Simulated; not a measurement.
Here is a calculation.

Contents of input.yaml:

```yaml
crystal:
  lattice:
    - [3.40520362, 0.0, 0.0]
    - [0.0, 3.40520362, 0.0]
    - [0.0, 0.0, 4.86713862]
  atoms:
    - { symbol: Bi, position: [0.0, 0.0, 0.0] }
    - { symbol: Na, position: [0.5, 0.5, 0.5] }
hamiltonian:
  xc: r2scan
  pseudopotentials: { kind: paw_fr }
magnetization:
  noncollinear: true
  spin_orbit: true
kpoints:
  mp_grid: { grid: [8, 8, 6] }
  band_path:
    path:
      - [[0.0, 0.0, 0.0], [0.0, 0.5, 0.0], [0.5, 0.5, 0.0], [0.0, 0.0, 0.0], [0.0, 0.0, 0.5], [0.0, 0.5, 0.5], [0.5, 0.5, 0.5], [0.0, 0.0, 0.5]]
      - [[0.0, 0.5, 0.0], [0.0, 0.5, 0.5]]
      - [[0.5, 0.5, 0.0], [0.5, 0.5, 0.5]]
    npoints: 14
scf:
  occupations: { method: fermi_dirac, width: 0.05 }
  n_extra_bands: 6
output:
  forces: true
  stress: true
  eigenvalues: true
  fatbands: false
```

Potentials or basis: built-in PAW.

The run is started by

```console
$ dft run input.yaml --threads 2 --pin off --max-ram 5120MiB --backend cpu --events-out ev --progress --plain --runs-dir out
```

(1) What does it give for the pressure?

(2) Predict the band gap on the k mesh.

Answers

(1) 0.4 GPa.

(2) none (metal or under the smearing width).

Caveat: the PAW data sets come from PBE, with cores solved anew for the run's functional, which leaves a small shift of forces and pressure.

The r2SCAN band structure with spin-orbit coupling behind this (2 atoms in its input) took 18 s of wall time on 2 threads of Intel Xeon Platinum 8581C (Emerald Rapids), with a peak memory of 0.7 GiB. The host was shared, so the time is rough. The program was a development build.
